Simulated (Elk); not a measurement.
## TaC: equation of state with PBEsol

Crystal: TaC.

```
Ta C
1.0
     0.00000    2.22300    2.22300
     2.22300    0.00000    2.22300
     2.22300    2.22300    0.00000
Ta C
1 1
Cartesian
  0.0000 0.0000 0.0000
  2.2230 2.2230 2.2230
```

* Program: Elk 11.2.3 (patched build)
* Task: equation of state
* Functional: PBEsol
* Potentials or basis: APW+lo converged
* rgkmax: 10
* k mesh: 10 × 10 × 10
* Occupations: fermi-dirac, width 0.05 eV
* Spin: no spin polarisation

```yaml
Equilibrium_volume: 10.93 Å³/atom
Bulk_modulus: 341 GPa
Pressure_derivative_of_the_bulk_modulus: 4.2
```

Energy against volume, from the lowest point:
| volume (Å³/atom) | energy (meV/atom) |
| --- | --- |
| 10.326 | 39.21 |
| 10.546 | 15.21 |
| 10.766 | 2.52 |
| 10.985 | 0.00 |
| 11.205 | 6.67 |
| 11.425 | 21.64 |
| 11.645 | 44.05 |

All runs of the series together: 7.9 min on 4 threads of AMD EPYC 7571, on a shared host.

Spin-orbit coupling is left out, which matters for the levels of Ta.
